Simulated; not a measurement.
**CuPt: a single-point run**

Wanted: a converged single-point run for CuPt, and a check of what comes out. The structure is shown as the input types it.

Computed with an electronic-structure code (DFT, LDA, PAW with the program's default frozen-core files, scalar-relativistic, unless a step's input says otherwise).

2 further runs of the same task are left out: 2 that didn't finish.

## (1) Starting point

Symmetry: R-3m, No. 166, trigonal system. Conventional cell: a = 2.725 Å, b = 2.725 Å, c = 12.733 Å, α = 90.00°, β = 90.00°, γ = 120.00°. Cu (site symmetry -3m) is surrounded by 6 Pt at 2.64 Å and 6 Cu at 2.72 Å. Pt (site symmetry -3m) is surrounded by 6 Cu at 2.64 Å and 6 Pt at 2.72 Å.

As a file:

```cif
data_structure
_symmetry_space_group_name_H-M 'P 1'
_symmetry_Int_Tables_number 1
_cell_length_a 4.5266
_cell_length_b 4.5266
_cell_length_c 4.5266
_cell_angle_alpha 35.030
_cell_angle_beta 35.030
_cell_angle_gamma 35.030
_cell_volume 27.29
loop_
_atom_site_label
_atom_site_type_symbol
_atom_site_fract_x
_atom_site_fract_y
_atom_site_fract_z
_atom_site_occupancy
Cu1 Cu 0.00000 0.00000 0.00000 1
Pt1 Pt 0.50000 0.50000 0.50000 1
```

## (2) The calculation

The input, input.yaml:

```yaml
crystal:
  lattice:
    - [1.3622969706, 0.7865225227, 4.24445499]
    - [-1.3622969706, 0.7865225227, 4.24445499]
    - [0.0, -1.5730450454, 4.24445499]
  atoms:
    - { symbol: Cu, position: [0.0, 0.0, 0.0] }
    - { symbol: Pt, position: [0.5, 0.5, 0.5] }
kpoints:
  mp_grid: { grid: [17, 17, 17] }
  band_path:
    path:
      - [0.0, 0.0, 0.0]
      - [0.5, 0.5, 0.5]
      - [0.8104411507, 0.1895588493, 0.5]
      - [0.5, -0.1895588493, 0.1895588493]
      - [0.5, 0.0, 0.0]
      - [0.0, 0.0, 0.0]
      - [0.3447794247, -0.3447794247, 0.0]
      - [0.6552205753, 0.0, 0.3447794247]
      - [0.5, 0.0, 0.5]
    npoints: 5
scf:
  occupations: { method: fermi_dirac, width: 0.08 }
  max_iter: 60
hamiltonian:
  xc: lda
  pseudopotentials: { kind: paw }
output:
  forces: true
  stress: true
  eigenvalues: true
  efg: { contact_densities: true }
basis:
  ecutwfc: "120 eV"
```

Run with:

```bash
dft run input.yaml --threads 1 --pin off --max-ram 2048MiB --backend cpu --events-out ev --progress --plain --runs-dir out
```

What happens when this is run?

The program finished normally, with warnings (cutoff below recommended, gradients without spin orbit). It gives a pressure of 135 GPa, which is large; a structure far from rest gives such values too, whatever the setting.

The suspect setting: basis.ecutwfc is 120 eV. With so few plane waves the basis is incomplete by a wide margin. The potentials' recommended cutoff is 420 eV.

To check: delete basis.ecutwfc (the default then holds).

Of two timed runs behind this (inputs of 2 atoms), the shorter needed 6 s of wall time and the longer 10 s, on one thread of Intel Xeon 6975P-C (Granite Rapids). The hosts were shared, and the program was a development build.
